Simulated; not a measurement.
The system is SiC (Moissanite 3C).

```xyz
2
Lattice="0.0000 2.1790 2.1790 2.1790 0.0000 2.1790 2.1790 2.1790 0.0000" Properties=species:S:1:pos:R:3 pbc="T T T"
Si    0.0000    0.0000    0.0000
C     3.2685    3.2685    3.2685
```

Program: an electronic-structure code. Alike in all runs: task band structure; potentials or basis all-electron LAPW, scalar-relativistic; no spin polarisation; cell as given; k mesh 10 × 10 × 10; smearing fermi-dirac 0.05 eV; basis error allowed 0.001 eV/atom.

Order these runs on this cell by their pressure, lowest first.
A. level PBEsol; cutoff (eV) 349
B. level LDA; cutoff (eV) 350
C. level RPBE; cutoff (eV) 348

B (-4.4 GPa), A (-0.2 GPa), C (6.5 GPa).

Not every run made on this cell is shown here.

Time and hardware: 3 timed runs behind this (inputs of 2 atoms) took 6.6 to 10 s of wall time each, on one thread of Arm Neoverse V1 or Intel Xeon Platinum 8375C (Ice Lake). The hosts were shared, and the program was a development build.
